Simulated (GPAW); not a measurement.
# AgPt3 (Pm-3m) in GPAW: further runs

One crystal, AgPt3, is run at these levels: PBEsol; tasks: band structure.

All numbers are computed with GPAW 26.7.0; they aren't measurements. Logs are shortened: lines on timing, memory, paths and dates and some standing lists are left out, and cuts for length are marked. The log counts tension as positive stress, the text compression.

**1. Starting point**

It takes space group Pm-3m (No. 221, cubic). Conventional cell: a = 3.900 Å, b = 3.900 Å, c = 3.900 Å, α = 90.00°, β = 90.00°, γ = 90.00°. Pt (site symmetry 4/mmm) is surrounded by 8 Pt at 2.76 Å and 4 Ag at 2.76 Å. Ag (site symmetry m-3m) is surrounded by 12 Pt at 2.76 Å.

**2. Band structure, PBEsol**

File run.py:

```python
from ase import Atoms
from ase.dft.bandgap import bandgap
from ase.io import write
from ase.units import GPa
from gpaw import GPAW, PW, setup_paths

setup_paths.insert(0, '.')

atoms = Atoms(['Pt', 'Pt', 'Pt', 'Ag'],
              cell=[[3.9, 0.0, 0.0],
                    [0.0, 3.9, 0.0],
                    [0.0, 0.0, 3.9]],
              scaled_positions=[[0.5, 0.5, 0.0],
                                [0.5, 0.0, 0.5],
                                [0.0, 0.5, 0.5],
                                [0.0, 0.0, 0.0]],
              pbc=True)

calc = GPAW(mode=PW(600),
            xc='PBEsol',
            kpts={'size': (7, 7, 7), 'gamma': True},
            occupations={'name': 'fermi-dirac', 'width': 0.05},
            nbands=55,
            convergence={'density': 1e-05, 'energy': 1e-05},
            maxiter=150,
            txt='gpaw.txt')
atoms.calc = calc
energy = atoms.get_potential_energy()
forces = atoms.get_forces()
stress = atoms.get_stress()
calc.write('gs.gpw')
write('result.traj', atoms)
print(f'Energy: {energy:.6f} eV')
print('Forces (eV/A):')
print(forces.round(4))
print('Stress (GPa):', (stress / GPa).round(3))
print('Fermi level:', round(calc.get_fermi_level(), 4), 'eV')
print(f'Gap: {bandgap(calc)[0]:.4f} eV, direct: {bandgap(calc, direct=True)[0]:.4f} eV')

path = atoms.cell.bandpath('GXMGRX,MR', npoints=60, eps=1e-4)
bs_calc = calc.fixed_density(kpts=path, symmetry='off', nbands=75,
                             convergence={'bands': 'CBM+6.0', 'eigenstates': 1e-6}, txt='bands.txt')
bs = bs_calc.band_structure()
bs.write('bs.json')
print(f'Gap on the path: {bandgap(bs_calc)[0]:.4f} eV')
```

Potentials or basis: PAW data sets generated in the run's folder for this functional, pw.

Started as:

```sh
$ gpaw-setup -f PBEsol Ag Pt
$ OMP_NUM_THREADS=1 python run.py
```

gpaw.txt:

```text
__  _  _
 | _ |_)|_||  |
 |__||  | ||/\| - 26.7.0

Input parameters:
  mode=PW(ecut=600.0),
  convergence={'density': 1e-05, 'energy': 1e-05},
  kpts=MonkhorstPack(size=(7, 7, 7), gamma=True),
  maxiter=150,
  nbands=55,
  occupations=Occupations(name='fermi-dirac', width=0.05),
  xc=XC(name='PBEsol')

Diagonalizing LCAO Hamiltonian
Converting LCAO to pw mode
   .---------.
  /|         |
 * |         |
 | |         |
 |Pt         |
 | .--Pt-----.
 |/    Pt   /
 Ag--------*

Atoms  # Å, Bohr magnetons
|   | symbol |        x |        y |        z |    initial magnetic moments |
|---|--------|----------|----------|----------|-----------------------------|
| 0 |     Pt | 1.950000 | 1.950000 | 0.000000 | ( 0.0000,  0.0000,  0.0000) |
| 1 |     Pt | 1.950000 | 0.000000 | 1.950000 | ( 0.0000,  0.0000,  0.0000) |
| 2 |     Pt | 0.000000 | 1.950000 | 1.950000 | ( 0.0000,  0.0000,  0.0000) |
| 3 |     Ag | 0.000000 | 0.000000 | 0.000000 | ( 0.0000,  0.0000,  0.0000) |

Unit cell  # Å
| periodic |        x |        y |        z |  lengths |    angles |
|----------|----------|----------|----------|----------|-----------|
|      yes | 3.900000 | 0.000000 | 0.000000 | 3.900000 | 90.000000 |
|      yes | 0.000000 | 3.900000 | 0.000000 | 3.900000 | 90.000000 |
|      yes | 0.000000 | 0.000000 | 3.900000 | 3.900000 | 90.000000 |

Number of symmetries: 48
Symmetry operations  # r_c * U_cc + t_c -> r_c
|    | kind |            matrix            |
|----|------|------------------------------|
|  0 |  E   |  1, 0, 0,  0, 1, 0,  0, 0, 1 |
|  1 |  σ   |  1, 0, 0,  0, 1, 0,  0, 0,-1 |
|  2 |  σ   |  1, 0, 0,  0, 0, 1,  0, 1, 0 |
|  3 |  C4  |  1, 0, 0,  0, 0, 1,  0,-1, 0 |
|  4 |  C4  |  1, 0, 0,  0, 0,-1,  0, 1, 0 |
|  5 |  σ   |  1, 0, 0,  0, 0,-1,  0,-1, 0 |
|  6 |  σ   |  1, 0, 0,  0,-1, 0,  0, 0, 1 |
|  7 |  C2  |  1, 0, 0,  0,-1, 0,  0, 0,-1 |
|  8 |  σ   |  0, 1, 0,  1, 0, 0,  0, 0, 1 |
|  9 |  C2  |  0, 1, 0,  1, 0, 0,  0, 0,-1 |
| 10 |  C3  |  0, 1, 0,  0, 0, 1,  1, 0, 0 |
| 11 |  S6  |  0, 1, 0,  0, 0, 1, -1, 0, 0 |
| 12 |  S6  |  0, 1, 0,  0, 0,-1,  1, 0, 0 |
| 13 |  C3  |  0, 1, 0,  0, 0,-1, -1, 0, 0 |
| 14 |  C4  |  0, 1, 0, -1, 0, 0,  0, 0, 1 |
| 15 |  S4  |  0, 1, 0, -1, 0, 0,  0, 0,-1 |
| 16 |  C3  |  0, 0, 1,  1, 0, 0,  0, 1, 0 |
| 17 |  S6  |  0, 0, 1,  1, 0, 0,  0,-1, 0 |
| 18 |  σ   |  0, 0, 1,  0, 1, 0,  1, 0, 0 |
| 19 |  C4  |  0, 0, 1,  0, 1, 0, -1, 0, 0 |
| 20 |  C2  |  0, 0, 1,  0,-1, 0,  1, 0, 0 |
| 21 |  S4  |  0, 0, 1,  0,-1, 0, -1, 0, 0 |
| 22 |  S6  |  0, 0, 1, -1, 0, 0,  0, 1, 0 |
| 23 |  C3  |  0, 0, 1, -1, 0, 0,  0,-1, 0 |
| 24 |  S6  |  0, 0,-1,  1, 0, 0,  0, 1, 0 |
| 25 |  C3  |  0, 0,-1,  1, 0, 0,  0,-1, 0 |
| 26 |  C4  |  0, 0,-1,  0, 1, 0,  1, 0, 0 |
| 27 |  σ   |  0, 0,-1,  0, 1, 0, -1, 0, 0 |
| 28 |  S4  |  0, 0,-1,  0,-1, 0,  1, 0, 0 |
| 29 |  C2  |  0, 0,-1,  0,-1, 0, -1, 0, 0 |
| 30 |  C3  |  0, 0,-1, -1, 0, 0,  0, 1, 0 |
| 31 |  S6  |  0, 0,-1, -1, 0, 0,  0,-1, 0 |
| 32 |  C4  |  0,-1, 0,  1, 0, 0,  0, 0, 1 |
| 33 |  S4  |  0,-1, 0,  1, 0, 0,  0, 0,-1 |
| 34 |  S6  |  0,-1, 0,  0, 0, 1,  1, 0, 0 |
| 35 |  C3  |  0,-1, 0,  0, 0, 1, -1, 0, 0 |
| 36 |  C3  |  0,-1, 0,  0, 0,-1,  1, 0, 0 |
| 37 |  S6  |  0,-1, 0,  0, 0,-1, -1, 0, 0 |
| 38 |  σ   |  0,-1, 0, -1, 0, 0,  0, 0, 1 |
| 39 |  C2  |  0,-1, 0, -1, 0, 0,  0, 0,-1 |
| 40 |  σ   | -1, 0, 0,  0, 1, 0,  0, 0, 1 |
| 41 |  C2  | -1, 0, 0,  0, 1, 0,  0, 0,-1 |
| 42 |  C2  | -1, 0, 0,  0, 0, 1,  0, 1, 0 |
| 43 |  S4  | -1, 0, 0,  0, 0, 1,  0,-1, 0 |
| 44 |  S4  | -1, 0, 0,  0, 0,-1,  0, 1, 0 |
| 45 |  C2  | -1, 0, 0,  0, 0,-1,  0,-1, 0 |
| 46 |  C2  | -1, 0, 0,  0,-1, 0,  0, 0, 1 |
| 47 |  i   | -1, 0, 0,  0,-1, 0,  0, 0,-1 |

BZ-sampling:
  Number of BZ points: 343
  Number of IBZ points: 20

  Monkhorst-Pack size: [7, 7, 7]
  Monkhorst-Pack shift: [0, 0, 0]

K-points  # in reciprocal-cell coordinates
|     |                                coordinates |     weight |
|-----|--------------------------------------------|------------|
|   0 | (  0.00000000,   0.00000000,   0.00000000) | 0.00291545 |
|   1 | (  0.14285714,   0.00000000,   0.00000000) | 0.01749271 |
|   2 | (  0.14285714,   0.14285714,   0.00000000) | 0.03498542 |
|   3 | (  0.14285714,   0.14285714,   0.14285714) | 0.02332362 |
|   4 | (  0.28571429,   0.00000000,   0.00000000) | 0.01749271 |
|   5 | (  0.28571429,   0.14285714,   0.00000000) | 0.06997085 |
|   6 | (  0.28571429,   0.14285714,   0.14285714) | 0.06997085 |
|   7 | (  0.28571429,   0.28571429,   0.00000000) | 0.03498542 |
|   8 | (  0.28571429,   0.28571429,   0.14285714) | 0.06997085 |
|   9 | (  0.28571429,   0.28571429,   0.28571429) | 0.02332362 |
| ... |                                            |            |
|  19 | (  0.42857143,   0.42857143,   0.42857143) | 0.02332362 |

Plane wave coefficients: 1991
Cutoff: 600.0 eV

Spin-components: 1 (collinear spins)
Bands:           55
Projectors:      24
Spin-degeneracy: 2
Datatype:        complex128

Parallelization:
  kpt:    1
  domain: 1
  band:   1

Density:
  Valence electrons: 65.0
  Components: 1
  Grid points: [24 24 24]
  Charge: 0.0  # |e|

Potential:
  Grid points: [24 24 24]

species:
  Pt:
    name:    Platinum
    Z:       78.0
    valence: 16
    core:    62
    charge:  0.0  # [|e|]
    compensation charges:
      type: gauss
      rc: 0.41  # [Å]
      lmax: 2
    cutoffs:
      filter: 2.26  # [Å]
      core: 2.26  # [Å]
    projectors
    | kind |    occ | energy [eV] | rcut [Å] |
    |------|--------|-------------|----------|
    |   6s |  1.000 |      -5.666 |    1.307 |
    |   5p |  6.000 |     -56.073 |    1.371 |
    |   6p |  0.000 |      -0.783 |    1.371 |
    |   5d |  9.000 |      -6.179 |    1.307 |
    |    s |        |      21.545 |    1.307 |
    |    d |        |      21.032 |    1.307 |

    Using partial waves for Pt as LCAO basis

  Ag:
    name:    Silver
    Z:       47.0
    valence: 17
    core:    30
    charge:  0.0  # [|e|]
    compensation charges:
      type: gauss
      rc: 0.40  # [Å]
      lmax: 2
    cutoffs:
      filter: 2.35  # [Å]
      core: 2.19  # [Å]
    projectors
    | kind |    occ | energy [eV] | rcut [Å] |
    |------|--------|-------------|----------|
    |   5s |  1.000 |      -4.417 |    1.286 |
    |   4p |  6.000 |     -58.524 |    1.328 |
    |   5p |  0.000 |      -0.670 |    1.328 |
    |   4d | 10.000 |      -7.455 |    1.180 |
    |    s |        |      22.795 |    1.286 |
    |    d |        |      19.756 |    1.180 |

    Using partial waves for Ag as LCAO basis

Reference energy: -1645235.740581  # eV

eigensolver:
  PPCG
  Converge bands: occupied
  niter=2

density mixing:
  MSR1-Mixer
  Pratt-step length: 0.05
  Maximum mixing coefficient: 0.75
  Old densities: 10
  SVD Regularization: 0.005
  Good broyden scale: 1.0
  Trust region scale: 1.0
  Backstep threshold: 4.0
  History deletion threshold: 6.0
  Fourier metric: weight=20.0, sigma=0.015

occupation numbers:
  Fermi-Dirac:
    width: 0.0500  # eV

poisson solver:
  ecut: 4800.0  # eV

xc functional:
  name: PBEsol with 2 nearest neighbor stencil

convergence criteria:
- Maximum integral of absolute [dens]ity change: 1e-05 electrons / valence electron
- Maximum [total energy] change in last 3 cyles: 1e-05 eV / valence electron
- Maximum integral of absolute [eigenst]ate change: 4e-08 eV^2 / valence electron
maximum number of iterations: 150

SCF iterations
|iter     | |      energy | eigst |  dens |
|---------|-|-------------|-------|-------|
|iter:   1| |  -26.730543 | +0.42 |       |
|iter:   2| |  -26.595155 | -1.81 | -1.25 |
|iter:   3| |  -48.476129 | -0.66 | -1.25 |
|iter:   4| |  -26.565356 | -1.17 | -0.68 |
|iter:   5| |  -25.271355 | -1.98 | -1.30 |
|iter:   6| |  -25.228980 | -3.28 | -2.18 |
|iter:   7| |  -25.227283 | -3.88 | -2.60 |
|iter:   8| |  -25.227285 | -4.59 | -3.05 |
|iter:   9| |  -25.227343c| -5.16 | -3.60 |
|iter:  10| |  -25.227346c| -6.84 | -4.53 |
|iter:  11| |  -25.227346c| -7.65c| -4.90 |
|iter:  12| |  -25.227346c| -8.01c| -5.61c|

Converged in 12 steps
Energy contributions relative to reference atoms: (reference = -1645235.740581)

Energy contributions:
  Kinetic:         -12.470478
  Coulomb:           8.207591
  Zero:             -1.616274
  External:          0.000000
  Xc:              -19.337366
  Entropy:          -0.021637
  Spinorbit:         0.000000
  ----------------------------
  Free energy:     -25.238164
  Extrapolated:    -25.227346

dipole moment: (-25.610064, -25.610064, -25.610064)  # |e|*Ang

Fermi level: 11.562
Eigenvalues  # (at kpt = [0.000, 0.000, 0.000])
| band index |      eig [eV] | occ [0-2] |
|------------|---------------|-----------|
|          0 |       -43.862 |     2.000 |
|        ... |               |           |
|         21 |         7.405 |     2.000 |
|         22 |         9.090 |     2.000 |
|         23 |         9.090 |     2.000 |
|         24 |        10.895 |     2.000 |
|         25 |        10.895 |     2.000 |
|         26 |        10.895 |     2.000 |
[... 8 lines left out ...]
|         35 |        13.406 |     0.000 |
|         36 |        20.302 |     0.000 |
|        ... |               |           |
|         54 |        33.955 |     0.000 |

No gap
No difference between direct/indirect transitions

Forces  # eV/Ang
|        x |       y |       z |
|----------|---------|---------|
|  0.00000 | 0.00000 | 0.00000 |  # Pt   0
|  0.00000 | 0.00000 | 0.00000 |  # Pt   1
| -0.00000 | 0.00000 | 0.00000 |  # Pt   2
|  0.00000 | 0.00000 | 0.00000 |  # Ag   3

Stress tensor  # eV/Ang^3
|         x |         y |         z |
|-----------|-----------|-----------|
| -0.047943 |  0.000000 |  0.000000 |
|  0.000000 | -0.047943 |  0.000000 |
|  0.000000 |  0.000000 | -0.047943 |

# Writing to gs.gpw (mode='')
```

Wall time 2.7 min (1 thread of Arm Neoverse V1, shared host); peak memory 0.41 GiB.

What came out:

```
Free energy             : -25.2382 eV
Pressure                : 7.7 GPa
Band gap along the path : none (metal or under the smearing width)
```

Levels at the corners of the path, in eV from the Fermi level:
```
point  band 30  band 31  band 32  band 33  band 34  band 35
    Γ     0.23     0.67     0.67     0.67     1.84     1.84
    X    -1.95    -1.82    -0.74    -0.68     0.68     7.63
    M    -2.42    -1.62    -1.45     0.45     1.51     2.08
    Γ     0.23     0.67     0.67     0.67     1.84     1.84
    R    -0.47    -0.47    -0.47    -0.42     0.23     0.23
    X    -1.95    -1.82    -0.74    -0.68     0.68     7.63
    M    -2.42    -1.62    -1.45     0.45     1.51     2.08
    R    -0.47    -0.47    -0.47    -0.42     0.23     0.23
```

Caveat: spin-orbit coupling is left out, which moves the levels of the heavy elements.

**3. Band structure, PBEsol, spin-orbit coupling, no magnetisation**

Edit run.py of step 2 so:

```diff
@@ -1 +1,2 @@
+import numpy as np
 from ase import Atoms
@@ -5,2 +6,3 @@
 from gpaw import GPAW, PW, setup_paths
+from gpaw.spinorbit import soc_eigenstates
 
@@ -45 +47,7 @@
 print(f'Gap on the path: {bandgap(bs_calc)[0]:.4f} eV')
+
+soc = soc_eigenstates(bs_calc, theta=90, phi=0)
+np.savetxt('soc_bands.dat', soc.eigenvalues(), fmt='%.4f')
+mesh = soc_eigenstates('gs.gpw', theta=90, phi=0)
+np.savetxt('soc_mesh.dat', mesh.eigenvalues(), fmt='%.4f')
+print('Fermi level with spin-orbit coupling:', round(mesh.fermi_level, 4), 'eV')
```

Potentials or basis: PAW data sets generated in the run's folder for this functional, pw.

Started as:

```sh
$ gpaw-setup -f PBEsol Ag Pt
$ OMP_NUM_THREADS=1 python run.py
```

Wall time 2.8 min (1 thread of Arm Neoverse V1, shared host); peak memory 0.59 GiB.

The run converged. Its results:

* Free energy: -25.2382 eV
* Pressure: 7.7 GPa
* Band gap along the path: none (metal or under the smearing width)

Levels at the corners of the path, in eV from the Fermi level:
| point | band 60 | band 61 | band 62 | band 63 | band 64 | band 65 | band 66 | band 67 | band 68 | band 69 |
| --- | --- | --- | --- | --- | --- | --- | --- | --- | --- | --- |
| Γ | 0.19 | 0.44 | 0.44 | 0.97 | 0.97 | 0.97 | 0.97 | 1.58 | 1.58 | 1.58 |
| X | -1.84 | -1.80 | -1.80 | -0.72 | -0.72 | -0.56 | -0.56 | 0.62 | 0.62 | 7.07 |
| M | -2.08 | -1.53 | -1.53 | -1.37 | -1.37 | 0.45 | 0.45 | 1.56 | 1.56 | 2.06 |
| Γ | 0.19 | 0.44 | 0.44 | 0.97 | 0.97 | 0.97 | 0.97 | 1.58 | 1.58 | 1.58 |
| R | -0.68 | -0.68 | -0.68 | -0.39 | -0.39 | -0.17 | -0.17 | 0.05 | 0.05 | 0.45 |
| X | -1.84 | -1.80 | -1.80 | -0.72 | -0.72 | -0.56 | -0.56 | 0.62 | 0.62 | 7.07 |
| M | -2.08 | -1.53 | -1.53 | -1.37 | -1.37 | 0.45 | 0.45 | 1.56 | 1.56 | 2.06 |
| R | -0.68 | -0.68 | -0.68 | -0.39 | -0.39 | -0.17 | -0.17 | 0.05 | 0.05 | 0.45 |

Caveat: spin-orbit coupling was added after a scalar SCF, so levels and gaps hold it while energy, forces, pressure and moments don't; this program's spin-orbit splittings come out too wide for heavy elements.
